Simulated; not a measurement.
# SrAl2Si2 (P-3m1): convergence test of the k-point mesh in Python

A script is to give a convergence test of the k-point mesh; the system is SrAl2Si2 (P-3m1).

All numbers are computed with the Python package of the program. Level of theory: DFT PBEsol, plane waves, PAW.

**1. The structure**

The structure is trigonal, space group P-3m1 (No. 164). The conventional cell has a = 4.190 Å, b = 4.190 Å, c = 7.439 Å, α = 90.00°, β = 90.00°, γ = 120.00°. Around Sr (site symmetry -3m) lie 6 Si at 3.18 Å. Around Al (site symmetry 3m) lie 4 Si at 2.53 to 2.57 Å. Around Si (site symmetry 3m) lie 4 Al at 2.53 to 2.57 Å and 3 Sr at 3.18 Å.

The script holds or builds the structure itself.

**2. Script**

Contents of kconv.py:

```python
# -*- coding: utf-8 -*-
import warnings

import dft
from ase import Atoms
from tabulate import tabulate


def main():
    warnings.simplefilter("ignore", dft.DeckWarning)

    atoms = Atoms(
        ["Sr", "Al", "Al", "Si", "Si"],
        scaled_positions=[
            [0.0, 0.0, 0.0],
            [2 / 3, 1 / 3, 0.37590443],
            [1 / 3, 2 / 3, 0.62409557],
            [2 / 3, 1 / 3, 0.72193735],
            [1 / 3, 2 / 3, 0.27806265],
        ],
        cell=[
            [4.19038511, 0.0, 0.0],
            [-2.09519256, 3.62897996, 0.0],
            [0.0, 0.0, 7.43921561],
        ],
        pbc=True,
    )
    xtal = dft.Crystal.from_ase(atoms)

    calculation = (
        xtal.calculation()
        .functional("pbesol")
        .basis(470)
        .occupations("Fermi-Dirac", width=100 * dft.meV)
    )

    rows = []
    for value in [(2, 2, 1), (3, 3, 2), (4, 4, 2), (5, 5, 3), (6, 6, 3), (8, 8, 4)]:
        summary = calculation.kpoints(*value).run(threads=1).report
        rows.append((value, summary["free_energy_ev"] / len(summary["lattice"]["sites"]), summary["n_iterations"], summary["n_kpoints"]))

    print(tabulate(rows, headers=["mesh", "F/atom (eV)", "iterations", "k-points"], floatfmt=".4f", tablefmt="grid"))

    for row in rows[:-1]:
        shift = 1000 * (row[1] - rows[-1][1])
        print(f"{row[0]}: {shift:+.2f} meV/atom" + ("  (within 5 meV)" if abs(shift) < 5 else ""))


if __name__ == "__main__":
    main()
```

**3. The input behind the calls**

The package turns the script's settings into the engine's input (first run):

```yaml
crystal:
  lattice:
    - [4.19038511, 0.0, 0.0]
    - [-2.09519256, 3.62897996, 0.0]
    - [0.0, 0.0, 7.43921561]
  atoms:
    - { symbol: Sr, position: [0.0, 0.0, 0.0] }
    - { symbol: Al, position: [0.6666666666666666, 0.3333333333333333, 0.37590443] }
    - { symbol: Al, position: [0.3333333333333333, 0.6666666666666666, 0.62409557] }
    - { symbol: Si, position: [0.6666666666666666, 0.3333333333333333, 0.72193735] }
    - { symbol: Si, position: [0.3333333333333333, 0.6666666666666666, 0.27806265] }
basis:
  ecutwfc: 470.0
kpoints:
  mp_grid:
    grid: [2, 2, 1]
hamiltonian:
  xc: pbesol
scf:
  occupations:
    method: fermi_dirac
    width: 0.1
```

**4. Launch**

On the command line:

```bash
> python kconv.py
```

The program printed:

```text
+-----------+---------------+--------------+------------+
| mesh      |   F/atom (eV) |   iterations |   k-points |
+===========+===============+==============+============+
| (2, 2, 1) |    -1156.8857 |            7 |          2 |
+-----------+---------------+--------------+------------+
| (3, 3, 2) |    -1157.0589 |            6 |          6 |
+-----------+---------------+--------------+------------+
| (4, 4, 2) |    -1157.1347 |            6 |          8 |
+-----------+---------------+--------------+------------+
| (5, 5, 3) |    -1157.1506 |            7 |         12 |
+-----------+---------------+--------------+------------+
| (6, 6, 3) |    -1157.1577 |            7 |         17 |
+-----------+---------------+--------------+------------+
| (8, 8, 4) |    -1157.1611 |            7 |         35 |
+-----------+---------------+--------------+------------+
(2, 2, 1): +275.37 meV/atom
(3, 3, 2): +102.17 meV/atom
(4, 4, 2): +26.34 meV/atom
(5, 5, 3): +10.46 meV/atom
(6, 6, 3): +3.42 meV/atom  (within 5 meV)
```

It took 6.6 s on 1 thread of Intel Xeon 6975P-C (Granite Rapids), shared host; peak memory 0.47 GiB.

**5. What changed from run to run**

The engine's inputs for some of the other runs:

Run 2, against run 1:

```diff
@@ -16 +16 @@
-    grid: [2, 2, 1]
+    grid: [3, 3, 2]
```

Run 3, against run 1:

```diff
@@ -16 +16 @@
-    grid: [2, 2, 1]
+    grid: [4, 4, 2]
```

Run 4, against run 1:

```diff
@@ -16 +16 @@
-    grid: [2, 2, 1]
+    grid: [5, 5, 3]
```

**6. The engine's runs**

From the records of these 6 runs:

| run | k mesh | energy from run 6 (meV/atom) | SCF cycles | CPU time (s) |
| --- | --- | --- | --- | --- |
| 1 | [2, 2, 1] | 275.37 | 7 | 0.37 |
| 2 | [3, 3, 2] | 102.17 | 6 | 0.43 |
| 3 | [4, 4, 2] | 26.34 | 6 | 0.67 |
| 4 | [5, 5, 3] | 10.46 | 7 | 0.84 |
| 5 | [6, 6, 3] | 3.42 | 7 | 1.1 |
| 6 | [8, 8, 4] | 0.00 | 7 | 2 |

Energies are free energies F = E - TS of the smeared occupations. 

**7. Outcome**

```
                              quantity           value
                         runs compared               6
       last run but one, from the last  +3.42 meV/atom
within 5 meV/atom of the last run from       [6, 6, 3]
```

What this shows: From 6×6×3 on it stays within 5 meV an atom of the value at 8×8×4; the first row (2×2×1) is off by 275.4 meV and the last but one by 3.42 meV. That rests on few rows after larger swings, so the series isn't shown to be converged. This holds for F at a smearing of 0.1 eV; a narrower one needs a denser mesh. This cell is a computed structure, which may not be the phase found in nature. Shifts are counted from the finest mesh, which is itself no proven limit.
